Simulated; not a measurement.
Input and command of a calculation (plane waves; scalar-relativistic PAW potentials unless the input names others):

```yaml
crystal:
  lattice:
    - [4.0369200765, 0.0, 0.0]
    - [0.0, 4.0369200765, 0.0]
    - [0.0, 0.0, 6.8373451922]
  atoms:
    - { symbol: Sr, position: [0.5, 0.0, 0.2052202098] }
    - { symbol: Sr, position: [0.0, 0.5, 0.7947797902] }
    - { symbol: Cl, position: [0.5, 0.0, 0.6417359536] }
    - { symbol: Cl, position: [0.0, 0.5, 0.3582640464] }
    - { symbol: F, position: [0.0, 0.0, 0.0] }
    - { symbol: F, position: [0.5, 0.5, 0.0] }
basis:
  ecutwfc: 420
kpoints:
  mp_grid: { grid: [6, 6, 4] }
hamiltonian:
  xc: pbe
scf:
  occupations: { method: gaussian, width: 0.02 }
  mixing: { algorithm: anderson, beta: 0.05, ndim: 2 }
output:
  forces: true
  eigenvalues: true
  stress: true
```

```bash
dft run input.yaml --threads 1 --pin off --max-ram 2560MiB --backend cpu --events-out ev --progress --plain --runs-dir out
```

Abridged log:
```
Pseudopotentials: kind: paw
Pseudopotential: Sr, paw, valence charge 10, recommended cutoff 420 eV (normal)
Pseudopotential: Cl, paw, valence charge 7, recommended cutoff 420 eV (normal)
Pseudopotential: F, paw, valence charge 7, recommended cutoff 420 eV (normal)
Functional definition: PBE
Crystal: 6 atoms, lattice volume = 111.426 Å³
Basis set: ecut = 420 eV, 2175 PW (Γ), exchange–correlation on 54×54×96 points (8 copies of the dense FFT grid, shifted against one another)
Bands: 30, of which v1, the nominal top of the filled ones, is band 24 counted from 1 (23 counted from 0)
Symmetry: 16 space group operations
Space group: P4/nmm (ITA 129), of the structure as read, at distance tolerance 4.8e-5 Å
k-points: 30 of 144
Initial density: superposition of atomic densities (neutral atoms: chi_scale 0, normalization atom), corrected by the library's trained network
Initial wavefunctions: pseudopotential atomic-orbital guess
Functional: x = pbe(κ = 0.804, μ = 0.21951497), c = pbe(β = 0.06672455)
SCF iter   1: F=—  HF=-10877.929543 eV  |F-HF|=—  |Δ(HF+E_count)|=         —  Δρ=5.78e-4  dr2=1.48e-4  ethr=1.77e-3  ⟨swp⟩=11.1  Hψ=5703  notcnv=0
SCF iter   2: F=—  HF=-10877.931954 eV  |F-HF|=—  |Δ(HF+E_count)|=   2.41e-3  Δρ=5.43e-4  dr2=1.15e-4  ethr=3.09e-7  ⟨swp⟩=3.7  Hψ=2588  notcnv=0  defer=27  κ⁻¹=1.0e0(r=1)
SCF iter   3: F=—  HF=-10877.931978 eV  |F-HF|=—  |Δ(HF+E_count)|=   2.35e-5  Δρ=5.27e-4  dr2=1.08e-4  ethr=2.39e-7  ⟨swp⟩=1.0  Hψ=852  notcnv=0  defer=12  κ⁻¹=1.0e0(r=1)
automatic band count: iteration 3 solves 29 bands in place of 30: the levels show a gap, and the empty bands left out lie too high to hold charge; the band table lists the bands solved (type scf.n_extra_bands for more)
SCF iter   4: F=—  HF=-10877.932541 eV  |F-HF|=—  |Δ(HF+E_count)|=   5.64e-4  Δρ=1.28e-4  dr2=8.28e-6  ethr=2.24e-7  ⟨swp⟩=2.0  Hψ=1563  notcnv=0  defer=12  κ⁻¹=1.0e0(r=1)
SCF iter   5: F=—  HF=-10877.932567 eV  |F-HF|=—  |Δ(HF+E_count)|=   2.52e-5  Δρ=1.11e-4  dr2=7.04e-6  ethr=1.72e-8  ⟨swp⟩=2.2  Hψ=1360  notcnv=0  defer=12  κ⁻¹=1.0e0(r=1)
SCF iter   6: F=—  HF=-10877.932576 eV  |F-HF|=—  |Δ(HF+E_count)|=   9.38e-6  Δρ=8.49e-5  dr2=4.96e-6  ethr=1.47e-8  ⟨swp⟩=2.8  Hψ=1415  notcnv=0  defer=12  κ⁻¹=1.0e0(r=1)
SCF iter   7: F=—  HF=-10877.932575 eV  |F-HF|=—  |Δ(HF+E_count)|=   9.91e-7  Δρ=7.19e-5  dr2=3.67e-6  ethr=1.03e-8  ⟨swp⟩=2.5  Hψ=1323  notcnv=0  defer=12  κ⁻¹=1.0e0(r=1)
SCF iter   8: F=—  HF=-10877.932572 eV  |F-HF|=—  |Δ(HF+E_count)|=   3.05e-6  Δρ=6.89e-5  dr2=3.00e-6  ethr=7.64e-9  ⟨swp⟩=1.0  Hψ=854  notcnv=0  defer=12  κ⁻¹=1.0e0(r=1)
   ...
SCF iter  20: F=—  HF=-10877.932580 eV  |F-HF|=—  |Δ(HF+E_count)|=   3.68e-8  Δρ=2.38e-5  dr2=3.78e-7  ethr=9.23e-10  ⟨swp⟩=1.0  Hψ=852  notcnv=0  defer=12  κ⁻¹=1.0e0(r=1)
SCF iter  21: F=—  HF=-10877.932580 eV  |F-HF|=—  |Δ(HF+E_count)|=   3.96e-7  Δρ=2.33e-5  dr2=2.89e-7  ethr=7.88e-10  ⟨swp⟩=2.5  Hψ=1329  notcnv=0  defer=12  κ⁻¹=1.0e0(r=1)
SCF iter  22: F=—  HF=-10877.932579 eV  |F-HF|=—  |Δ(HF+E_count)|=   1.81e-7  Δρ=2.34e-5  dr2=2.47e-7  ethr=6.02e-10  ⟨swp⟩=1.0  Hψ=852  notcnv=0  defer=12  κ⁻¹=1.0e0(r=1)
SCF iter  23: F=—  HF=-10877.932579 eV  |F-HF|=—  |Δ(HF+E_count)|=   3.89e-7  Δρ=2.45e-5  dr2=1.89e-7  ethr=5.14e-10  ⟨swp⟩=2.7  Hψ=1403  notcnv=0  defer=12  κ⁻¹=1.0e0(r=1)
SCF iter  24: F=—  HF=-10877.932579 eV  |F-HF|=—  |Δ(HF+E_count)|=   2.49e-8  Δρ=2.41e-5  dr2=1.66e-7  ethr=3.95e-10  ⟨swp⟩=1.0  Hψ=852  notcnv=0  defer=12  κ⁻¹=1.0e0(r=1)
SCF iter  25: F=—  HF=-10877.932579 eV  |F-HF|=—  |Δ(HF+E_count)|=   1.76e-7  Δρ=2.30e-5  dr2=1.32e-7  ethr=3.45e-10  ⟨swp⟩=1.9  Hψ=1013  notcnv=0  defer=12  κ⁻¹=1.0e0(r=1)
SCF iter  26: F=—  HF=-10877.932579 eV  |F-HF|=—  |Δ(HF+E_count)|=   1.89e-7  Δρ=2.19e-5  dr2=1.19e-7  ethr=2.76e-10  ⟨swp⟩=1.0  Hψ=852  notcnv=0  defer=12  κ⁻¹=1.0e0(r=1)
SCF iter  27: F=-10877.932581 eV  HF=-10877.932580 eV  |F-HF|=9.88e-7  |Δ(HF+E_count)|=   4.88e-7  Δρ=1.89e-5  dr2=9.72e-8  ethr=2.08e-10  ⟨swp⟩=6.0  Hψ=3366  notcnv=0
SCF 1 converged in 27 iterations: F = -10877.932581 eV  dr2 = 9.72e-8
SCF converged after 27 iterations
Stability not checked: this state was not tested for a lower state beside it, because the mixer in use, unlike msr1, does not test its closes by its own steps (another_mixer; see scf.mixing.algorithm and scf.lower_state_search)
Free energy (F): -10877.932581 eV
Harris-Foulkes:  -10877.932580 eV  (|F-HF|=9.88e-7)
Internal energy: -10877.932581 eV  (E = F + TS)
E sigma→0 (E₀):  -10877.932581 eV
Fermi energy:    8.111135 eV
--- Forces (eV/Å), atoms counted from 1 ---
  atom   1  Sr     0.00000000     0.00000000    -0.00001871
  atom   2  Sr     0.00000000     0.00000000     0.00001871
  atom   3  Cl     0.00000000     0.00000000     0.00515020
  atom   4  Cl     0.00000000     0.00000000    -0.00515020
  atom   5  F      0.00000000     0.00000000     0.00000000
  atom   6  F      0.00000000     0.00000000     0.00000000
--- Stress (GPa, compression-positive) ---
        5.589366       0.000000       0.000000
        0.000000       5.589366       0.000000
        0.000000       0.000000       5.598040
  P = ⅓ Tr σ = 5.5923 GPa (55.923 kbar)
```

Apart from outputs, empty bands and the relaxation, which only the reference makes, the input differs from a reference run on usual settings in scf.mixing.algorithm: not typed → "anderson"; scf.mixing.beta: not typed → 0.05; scf.mixing.ndim: not typed → 2. The reference, at the same geometry, ended its own course with pressure 5.59 GPa, largest force 0.005 eV/Å, gap on the mesh 5.81 eV. This run converged in 27 SCF iterations with an energy at zero smearing within 0.01 meV/atom of the reference's, pressure 5.59 GPa, largest force 0.005 eV/Å, gap on the mesh 5.81 eV.

It took 12 s on 1 thread of Intel(R) Xeon(R) Platinum 8259CL CPU @ 2.50GHz (Skylake/Cascade Lake), on a shared host, peak memory 0.43 GiB.